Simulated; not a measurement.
Wanted: the native input for a run.

```
Task                : relaxation of cell and atoms
Functional          : exchange-only PBE
Potentials or basis : built-in PAW
Cutoff              : 420 eV (not typed: the program's choice for these potentials)
k mesh              : 8 × 8 × 8
Occupations         : fermi-dirac, width 0.05 eV
Spin                : no spin polarisation
```

Bi2Se3 (Paraguanajuatite):

```
Bi Se
1.0
     2.07150    1.19598    9.54533
    -2.07150    1.19598    9.54533
     0.00000   -2.39196    9.54533
Bi Se
2 3
Direct
  0.59920 0.59920 0.59920
  0.40080 0.40080 0.40080
  0.78830 0.78830 0.78830
  0.21170 0.21170 0.21170
  0.00000 0.00000 0.00000
```

The input as run:

input.yaml

```yaml
crystal:
  lattice:
    - [2.0715, 1.1959810826, 9.5453333333]
    - [-2.0715, 1.1959810826, 9.5453333333]
    - [0.0, -2.3919621653, 9.5453333333]
  atoms:
    - { symbol: Bi, position: [0.5992, 0.5992, 0.5992] }
    - { symbol: Bi, position: [0.4008, 0.4008, 0.4008] }
    - { symbol: Se, position: [0.7883, 0.7883, 0.7883] }
    - { symbol: Se, position: [0.2117, 0.2117, 0.2117] }
    - { symbol: Se, position: [0.0, 0.0, 0.0] }
hamiltonian:
  xc: { exchange: pbe, correlation: none }
  pseudopotentials: { kind: paw }
kpoints:
  mp_grid: { grid: [8, 8, 8] }
scf:
  occupations: { method: fermi_dirac, width: 0.05 }
output:
  forces: true
  stress: true
relax:
  f_tol: 0.01
  max_steps: 40
  cell: { stress_tol: 0.05 }
```

Potentials or basis: built-in PAW.

Launch:

```sh
$ dft run input.yaml --threads 2 --pin off --max-ram 5120MiB --backend cpu --events-out ev --progress --plain --runs-dir out
```

It gave:

The relaxed volume is 42.31 Å³/atom, the relaxed cell is a = 12.612 Å, b = 12.612 Å, c = 12.612 Å, α = 20.31°, β = 20.31°, γ = 20.31° and the space group after relaxing (to 0.05 Å) is R-3m (No. 166). The energy gained by relaxing is 246.0 meV/atom and the ionic steps are 14. The pressure after relaxing is 0.0 GPa and the band gap on the k mesh is 0.73 eV.

Caveat: the volume moved by over 15 %; the plane-wave basis is chosen anew once the cell has moved, so the energies of steps on either side of that aren't comparable; spin-orbit coupling is left out, which as a rule narrows the gap of such compounds by several tenths of an eV; the volume moved by +49 % from the deposited cell, more than functionals usually miss; the PAW data sets come from PBE, with cores solved anew for the run's functional, which leaves a small shift of forces and pressure.

Run time: 3.4 min on 2 threads of Arm Neoverse V1, on a shared host, peak memory 0.8 GiB.
